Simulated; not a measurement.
# AlP with Se replacing P: Gradients around a point defect

Defect: Se replacing P, cell charge +1, 54 atoms; a supercell of AlP (zinc blende type, F-43m) built from a structure deposited in the COD (the entry's cell lengths or inner coordinates differ somewhat from later room-temperature determinations), with all atoms left at the host's positions.

Space group F-43m (No. 216); a = 16.3530 Å.

| site | Wyckoff | site symmetry | x | y | z |
| --- | --- | --- | --- | --- | --- |
| Al1 | 16e | .3m | 0.4167 | 0.0833 | 0.4167 |
| Al3 | 24g | 2.mm | 0.7500 | 0.0833 | 0.7500 |
| Al5 | 48h | ..m | 0.7500 | 0.9167 | 0.5833 |
| Al14 | 4d | -43m | 0.7500 | 0.7500 | 0.7500 |
| Al18 | 16e | .3m | 0.0833 | 0.5833 | 0.9167 |
| Se | 4a | -43m | 0.5000 | 0.0000 | 0.5000 |
| P29 | 48h | ..m | 0.6667 | 0.0000 | 0.6667 |
| P32 | 16e | .3m | 0.8333 | 0.8333 | 0.6667 |
| P36 | 16e | .3m | 0.1667 | 0.6667 | 0.8333 |
| P42 | 24f | 2.mm | 0.0000 | 0.6667 | 0.0000 |

One atom of each set is listed; the run and its k-mesh use a cell of 54 atoms with edges of 11.56, 11.56, 11.56 Å.

Method: Kohn–Sham DFT, PBE, plane waves and PAW, scalar-relativistic, 420 eV cutoff, Γ-centred 2×2×2 k-points, Fermi–Dirac smearing 0.01 eV, cell charge +1.

Conventions: |V_zz| ≥ |V_yy| ≥ |V_xx|, η = (V_xx − V_yy)/V_zz, C_Q = eQV_zz/h.

Moments used: Q(27Al) = 146.6 mb. A dash for C_Q marks nuclei without such a moment.

Q: List the sites by distance from the defect with their parameters.

A: The run is not spin-polarised.

```csv
site,atoms alike,distance (Å),V_zz (10²¹ V/m²),η,C_Q (MHz)
Se,1,0.00,0.00,–,–
Al1,4,2.36,2.37,0.00,8.40
P29,12,3.85,1.26,0.13,–
Al5,12,4.52,-0.14,0.97,-0.507
P42,6,5.45,-0.12,0.13,–
Al3,6,5.94,-0.26,0.44,-0.921
P36,4,6.68,-0.29,0.00,–
P32,4,6.68,-0.26,0.00,–
Al18,4,7.08,0.023,0.00,0.081
Al14,1,7.08,0.00,–,0
```

In the pure host every site is cubic and has no gradient, so all of these come from the defect and its images; values under about 0.05 can also be numerical noise.

The impurity has 4 Al at 2.36 Å.

The defect repeats with the cell of 54 atoms, so it feels its images. Al3, P36, P32, Al18 and Al14 lie about as near to a second image as to the first, so V_zz and η there (zeros too) aren't those beside a lone defect. A uniform background compensates the cell's charge. The neighbours have not yet relaxed around the defect (largest force 1.9 eV/Å), and relaxing can change the values around it severalfold. Where η is near 1 the sign of V_zz means little.

Hardware: 1 thread of Intel Xeon Platinum 8488C (Sapphire Rapids) (x86_64; 4 cores open to the job, memory cap 3.0 GiB, no GPU), a shared host with a load of 0.2 a core. Wall time 45 s, CPU time 44 s, peak memory 1.7 GiB.
